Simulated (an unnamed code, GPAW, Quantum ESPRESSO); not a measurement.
## One calculation of TiAg, 3 ways

```
Ag Ti
1.0
     2.90381    0.00000    0.00000
     0.00000    2.90381    0.00000
     0.00000    0.00000    8.13270
Ag Ti
2 2
Direct
  0.50000 0.00000 0.62675
  0.00000 0.50000 0.37325
  0.50000 0.00000 0.11651
  0.00000 0.50000 0.88349
```

The cell comes from a database or a generator and needn't be the stable form of this composition.

Alike in all runs: task band structure; functional PBEsol; k mesh 9 × 9 × 4; occupations fermi-dirac, width 0.05 eV; no spin polarisation; no spin-orbit coupling. Pressure is positive in compression and, in plane waves, holds the error of the finite cutoff.

| program and potentials | plane-wave cutoff (eV) | notes | pressure (GPa) | largest force (eV/Å) |
| --- | --- | --- | --- | --- |
| GPAW, PAW data sets generated for this functional | 600 | 14.5 valence electrons an atom on average | -3.92 | 0.109 |
| unnamed code, all-electron LAPW, scalar-relativistic | - | - | -3.73 | 0.129 |
| Quantum ESPRESSO, GBRV 1.5 PBEsol | 762 | 15.5 valence electrons an atom on average | ? | ? |

Problem. Estimate from the other rows what the run with Quantum ESPRESSO, GBRV 1.5 PBEsol gave.

Solution. Pressure -3.89 GPa; largest force 0.131 eV/Å. The other rows, which needn't bracket it: pressure -3.92 to -3.73; largest force 0.109 to 0.129.

Wall-clock times with 4 atoms in the input: PBEsol band structure in the unnamed code, 22 s on 2 threads of Arm Neoverse V2. Time covers all that its run computed. The hosts were shared with other jobs. The unnamed code was a development build. The version of Quantum ESPRESSO was 7.5.
